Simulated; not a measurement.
## Forms of SnO: one energy to predict

All numbers below come from DFT PBE, scalar-relativistic, plane waves, PAW. All cells share a 420 eV cutoff and Γ-centred k meshes spaced at most about 0.3 Å⁻¹ (about 0.25 or finer for metals, 2π included). No spin polarisation.

These are static total energies at zero pressure. Rows are sorted by volume; energies count from the lowest form computed. Coordination counts O atoms around Sn (those within 1.25 times the shortest such distance or 1.15 times the sum of covalent radii, 1.27 where that leaves under three; the shortest distance is added where it exceeds 1.18 times the sum of covalent radii). The table shows 5 of 10 forms computed.

| row | form | source | atoms | coordination | V (Å³/atom) | gap on mesh (eV) | ΔE (meV/atom) |
| --- | --- | --- | --- | --- | --- | --- | --- |
| 1 | nickel arsenide type, P6_3/mmc | invented | 4 | Sn 6 from 2.6 Å | 16.8 | 0 | 528 |
| 2 | P-6m2 | invented | 2 | Sn 3 | 19.0 | 0 | 397 |
| 3 | litharge type, P4/nmm | COD | 4 | Sn 4 | 19.0 | 0.50 | 0 |
| 4 | zinc blende type, F-43m | invented | 2 | Sn 4 | 20.6 | 0 | ? |
| 5 | P6_3/mmc | invented | 4 | Sn 3 | 28.7 | 0.12 | 630 |

The cell of row 4:

Space group F-43m (No. 216). a = 5.479 Å, b = 5.479 Å, c = 5.479 Å, α = 90.00°, β = 90.00°, γ = 90.00°
```
atom  site  symmetry       x       y       z
  Sn    4c      -43m  0.2500  0.2500  0.2500
   O    4a      -43m  0.0000  0.0000  0.0000
```

Q: Estimate the missing energy, and say where the row ranks.

A: 0.46 eV/atom, which puts it above row 2 and below row 1. Counting O atoms around Sn, row 4 and the lowest form (row 3) both have Sn 4.

The lowest form is a structure that the Crystallography Open Database (COD) lists.

Weakly bound directions are ill-defined at this level, which has no dispersion term (P4/nmm, P6_3/mmc at 28.7 Å³/atom), and this can change margins and order among such cells. Kohn–Sham gaps at this level usually fall short of measured ones. The zero gap of P-6m2, F-43m, P6_3/mmc at 16.8 Å³/atom may come from the functional, which often closes small gaps. Cells relaxed within their symmetry can be saddle points. Some structure types and database cells were kept out of the candidates from the start, so a known form may be missing.

Coordination number alone does not set the energy here: zinc blende and litharge both have four O neighbours around Sn, yet the estimate puts them 0.46 eV/atom apart. Nor does density, since P-6m2 has the same volume per atom as litharge and still lies 397 meV/atom higher.

The likely reason is the Sn(II) lone pair. In litharge, Sn sits at the apex of a square pyramid, a polar site where Sn 5p can mix into the filled antibonding Sn 5s–O 2p states. This stabilises them and moves charge to the side away from oxygen. The tetrahedral site in zinc blende has no polar axis, so the 5s pair cannot form such a one-sided lobe and its antibonding cost is less relieved. The site symmetries available to Sn in the other three invented cells impose the same restriction, which suggests a common origin for their high energies, though not for their order. The preference for litharge agrees with its being the familiar ambient form of SnO.
